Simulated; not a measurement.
**MgTl: strain and displacement**

```
CELL_PARAMETERS angstrom
3.63500 0.00000 0.00000
0.00000 3.63500 0.00000
0.00000 0.00000 3.63500
ATOMIC_POSITIONS crystal
Mg 0.00000 0.00000 0.00000
Tl 0.50000 0.50000 0.50000
```

Atoms are numbered in the order listed.

The cell is COD entry 1523145, as deposited and not checked against the literature; nothing was relaxed. It is an old determination, and later ones may differ.

Spin–orbit coupling is left out, though it moves levels of the heavy atoms by tenths of an eV or more.

All numbers below come from DFT, PBE, all-electron PAW with datasets made for the crystal, scalar-relativistic.

Settings: a Γ-centred 9×9×9 k mesh, Fermi–Dirac smearing of 0.05 eV, cutoff 240 eV (chosen by the program for this cell), no spin polarisation.

The unchanged cell is at 1.51 GPa, so energy changes include a term −P ΔV where the volume moves.

In a metal, stresses and small energies carry noise from the k mesh.

x, y and z are the Cartesian axes of the cell as listed; fractional coordinates follow a strain, and an engineering shear is twice the off-diagonal strain component.

Task: With this change (x and y strained by +1 %, z held), what becomes of the energy and stress?

Result: Energy change -3 meV/atom; stress change (xx, yy, zz, yz, xz, xy) -0.70, -0.70, -1.00, 0.00, 0.00, 0.00 GPa, compression positive.

Task: With this change (equal xy, yz and zx engineering shear strains of -3 %), what becomes of the energy and stress?

Result: Energy change under 1 meV/atom; stress change (xx, yy, zz, yz, xz, xy) 0.04, 0.04, 0.04, 0.17, 0.17, 0.17 GPa, compression positive.

With atom 2 (Tl) moved by (0.0849, 0.0849, 0.0000) Å: energy change +7 meV/atom; stress change (xx, yy, zz, yz, xz, xy) 0.10, 0.10, 0.23, 0.00, 0.00, 0.18 GPa, compression positive; change of the force on Tl2 (-0.155, -0.155, 0.000) eV/Å.

Task: What force constant does this one finite step give for Tl2 along its displacement (all its periodic images move with it)?

Result: k = −ΔF·u/|u|² = 1.83 eV/Å², so the force pulls the atom back.

Time and hardware: 4 timed runs behind this (inputs of 2 atoms) needed 5.9 to 15 s of wall time each, on one thread of Arm Neoverse V2 (where recorded). Launch command of the longest: `dft run input.yaml --threads 1 --pin off --max-ram 2048MiB --backend cpu --events-out ev --progress --plain --runs-dir out`. Some hosts were shared with other jobs. The program was a development build.
